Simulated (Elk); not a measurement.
Density of states of Si

```cif
data_structure
_symmetry_space_group_name_H-M 'I4_1/amd:1'
_symmetry_Int_Tables_number 141
_cell_length_a 4.7427
_cell_length_b 4.7427
_cell_length_c 2.6585
_cell_angle_alpha 90.000
_cell_angle_beta 90.000
_cell_angle_gamma 90.000
_cell_volume 59.80
loop_
_atom_site_label
_atom_site_type_symbol
_atom_site_symmetry_multiplicity
_atom_site_Wyckoff_symbol
_atom_site_fract_x
_atom_site_fract_y
_atom_site_fract_z
_atom_site_occupancy
Si1 Si 4 b 0.00000 0.50000 0.75000 1
```

The runs use the primitive cell with vectors (-2.371, 2.371, 1.329), (2.371, -2.371, 1.329), (2.371, 2.371, -1.329) Å, to which the k mesh refers.

The cell is the one relaxed in the Materials Project (mp-92), not relaxed further here; entries there can be hypothetical.

All numbers below come from Elk 11.2.3 with local patches, DFT, PBE, all-electron APW+lo, Dirac cores, scalar-relativistic bands.

Sampling and basis: a Γ-centred 14×14×14 k mesh, Fermi–Dirac smearing of 0.0544 eV, R·Kmax = 8 on the mean sphere radius, lmax = 10, no spin polarisation; local orbitals for empty d or f shells were added to the species files; no run of a second program bears this one out, and levels, gaps and moments can depend on Elk's basis and start.

States per eV and cell, averaged over 0.4 eV, from -9.8 to 5.9 eV, with energies (bin centres) from the Fermi level; empty bins are left out. The partial columns, the largest 3 alone, are parts inside the muffin-tin spheres by angular momentum, or the part between the spheres (interstitial), summed over atoms of an element.

```tsv
E (eV)	total	interstitial	Si p	Si s
-9.7	0.47	0.23	0.05	0.18
-9.3	0.50	0.24	0.06	0.19
-8.9	0.54	0.26	0.07	0.21
-8.5	0.61	0.28	0.08	0.24
-8.1	0.68	0.31	0.08	0.28
-7.7	0.64	0.29	0.08	0.26
-7.4	0.51	0.23	0.07	0.20
-7.0	0.42	0.18	0.06	0.16
-6.6	0.50	0.23	0.10	0.16
-6.2	0.67	0.32	0.15	0.19
-5.8	0.59	0.28	0.15	0.15
-5.4	0.56	0.27	0.16	0.12
-5.0	0.68	0.34	0.21	0.12
-4.7	0.76	0.38	0.23	0.12
-4.3	0.74	0.36	0.24	0.11
-3.9	0.74	0.37	0.24	0.10
-3.5	0.79	0.39	0.27	0.10
-3.1	0.83	0.41	0.30	0.09
-2.7	0.91	0.44	0.35	0.08
-2.3	1.05	0.51	0.42	0.07
-2.0	1.10	0.53	0.46	0.06
-1.6	0.89	0.42	0.38	0.05
-1.2	0.68	0.32	0.28	0.04
-0.8	0.67	0.31	0.26	0.06
-0.4	0.71	0.32	0.27	0.07
0.0	0.71	0.32	0.26	0.07
0.4	0.69	0.31	0.25	0.07
0.7	0.68	0.31	0.24	0.06
1.1	0.67	0.31	0.22	0.06
1.5	0.74	0.35	0.21	0.08
1.9	0.81	0.39	0.20	0.10
2.3	0.87	0.43	0.22	0.10
2.7	0.98	0.48	0.25	0.11
3.1	1.03	0.50	0.27	0.11
3.4	1.01	0.49	0.27	0.10
3.8	0.93	0.44	0.25	0.09
4.2	1.00	0.47	0.28	0.10
4.6	1.10	0.52	0.31	0.10
5.0	1.04	0.49	0.30	0.08
5.4	1.05	0.49	0.32	0.08
5.8	1.11	0.50	0.35	0.09
```

Problem. Which of the resolved shells contributes most within 0.3 eV of the Fermi level?

Solution. Si p, with 36 % of all states there; Si s follows with 10 %.

Run time: the Elk run behind this (2 atoms in its input) took 2.4 min (wall time) on one thread of Arm Neoverse N1. The command was `OMP_NUM_THREADS=1 elk`. The host was shared, so the time is rough.
